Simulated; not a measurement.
Crystal: Ba2CoWO6.

```
CELL_PARAMETERS angstrom
0.00000 4.05399 4.05399
4.05399 0.00000 4.05399
4.05399 4.05399 0.00000
ATOMIC_POSITIONS crystal
W 0.50000 0.50000 0.50000
Ba 0.75000 0.75000 0.75000
Ba 0.25000 0.25000 0.25000
Co 0.00000 0.00000 0.00000
O 0.73750 0.73750 0.26250
O 0.26250 0.26250 0.73750
O 0.73750 0.26250 0.73750
O 0.26250 0.73750 0.73750
O 0.26250 0.73750 0.26250
O 0.73750 0.26250 0.26250
```

```yaml
Program: an electronic-structure code
Task: relaxation of cell and atoms
Functional: PBEsol
Potentials_or_basis: built-in PAW
Cutoff: "420 eV (not typed: the program's choice for these potentials)"
k_mesh: 6 × 6 × 6
Occupations: fermi-dirac, width 0.05 eV
Spin: collinear spin, ferromagnetic start
Starting_moments: "[0.0, 0.0, 0.0, 2.0, 0.0, 0.0, 0.0, 0.0, 0.0, 0.0] μB"
Hubbard_terms: Co d U = 1 eV, W d U = 1 eV
```

At the start: volume 13.33 Å³/atom.

Task: Where does the relaxation end?

Result: It ends after 16 steps and the volume is 13.00 Å³/atom (-2.4 %); space group Fm-3m (No. 225, to 0.05 Å); moment 3.00 μB per cell.

Step by step:
| step | energy change (eV) | largest force (eV/Å) | volume (Å³) |
| --- | --- | --- | --- |
| 1 | 0.0000 | 0.4562 | 133.25 |
| 2 | -0.0797 | 0.2246 | 129.59 |
| 3 | -0.0852 | 0.0031 | 129.31 |
| 4 | -0.0851 | 0.0001 | 129.35 |
| 5 | -0.0725 | 0.0001 | 129.35 |
| 6 | -0.0731 | 0.0000 | 129.21 |
| 7 | -0.0723 | 0.0000 | 129.21 |
| 8 | -0.1888 | 0.1344 | 129.21 |
| 9 | -0.1865 | 0.1587 | 129.84 |
| 10 | -0.1913 | 0.0352 | 129.89 |
| 11 | -0.1912 | 0.0130 | 129.98 |
| 12 | -0.1912 | 0.0018 | 130.00 |
| 13 | -0.1944 | 0.0019 | 130.00 |
| 14 | -0.1944 | 0.0012 | 130.02 |
| 15 | -0.1945 | 0.0013 | 130.02 |
| 16 | -0.1945 | 0.0013 | 130.02 |

Final structure:
```
CELL_PARAMETERS angstrom
0.01348 4.02767 4.02767
4.02767 0.01348 4.02767
4.02767 4.02767 0.01348
ATOMIC_POSITIONS crystal
W 0.50000 0.50000 0.50000
Ba 0.74925 0.74925 0.74925
Ba 0.25075 0.25075 0.25075
Co 0.00000 0.00000 0.00000
O 0.73986 0.73986 0.25998
O 0.26014 0.26014 0.74002
O 0.73986 0.25998 0.73986
O 0.25998 0.73986 0.73986
O 0.26014 0.74002 0.26014
O 0.74002 0.26014 0.26014
```

Caveat: the magnetic or orbital state may not be the lowest; the plane-wave basis is chosen anew once the cell has moved, so the energies of steps on either side of that aren't comparable; the pressure holds a Pulay correction of +0.6 GPa for the finite cutoff; a cell with one magnetic atom can't hold antiferromagnetic order, which such compounds often take; the PAW data sets come from PBE, with cores solved anew for the run's functional, which leaves a small shift of forces and pressure.

Run time: the PBEsol+U cell relaxation behind this (10 atoms in its input) took 5.5 min of wall time on 4 threads of Arm Neoverse V2, with a peak memory of 2.7 GiB. Command: `dft run input.yaml --threads 4 --pin off --max-ram 11264MiB --backend cpu --events-out ev --progress --plain --runs-dir out`. The host was shared with other jobs. The program was a development build.
